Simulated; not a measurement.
The system is CdTe.

```xyz
2
Lattice="0.0000 3.2050 3.2050 3.2050 0.0000 3.2050 3.2050 3.2050 0.0000" Properties=species:S:1:pos:R:3 pbc="T T T"
Te    4.8075    4.8075    4.8075
Cd    0.0000    0.0000    0.0000
```

| Item | Value |
| --- | --- |
| Program | unnamed code |
| Task | relaxation of cell and atoms |
| Functional | BLYP |
| Potentials or basis | built-in PAW |
| Cutoff | 420 eV (not typed: the program's choice for these potentials) |
| k mesh | 7 × 7 × 7 |
| Occupations | fermi-dirac, width 0.05 eV |
| Spin | no spin polarisation |

At the start: volume 32.92 Å³/atom.

**Question.** Where does the relaxation end?

**Answer.** It ends after 5 steps and the volume is 38.67 Å³/atom (+17.5 %); space group F-43m (No. 216, to 0.05 Å).

The path:
```csv
step,energy change (eV),largest force (eV/Å),volume (Å³)
1,0.0000,0.0000,65.84
2,-0.2085,0.0000,75.95
3,-0.2106,0.0000,76.99
4,-0.2107,0.0000,77.34
5,-0.2122,0.0000,77.34
```

Final structure:
```
Te Cd
1.0
     0.00000    3.38168    3.38168
     3.38168    0.00000    3.38168
     3.38168    3.38168    0.00000
Te Cd
1 1
Direct
  0.75000 0.75000 0.75000
  0.00000 0.00000 0.00000
```

Caveat: the volume moved by over 15 %; the plane-wave basis is chosen anew once the cell has moved, so the energies of steps on either side of that aren't comparable; the volume moved by +17 % from the deposited cell, more than functionals usually miss; the PAW data sets come from PBE, with cores solved anew for the run's functional, which leaves a small shift of forces and pressure.

The BLYP cell relaxation behind this (2 atoms in its input) took 14 s on 2 threads of Intel Xeon at 2.7 GHz, with a peak memory of 0.41 GiB. Launch command: `dft run input.yaml --threads 2 --pin off --max-ram 5632MiB --backend cpu --events-out ev --progress --plain --runs-dir out`. The host was shared, so the time is rough. The program was a development build.
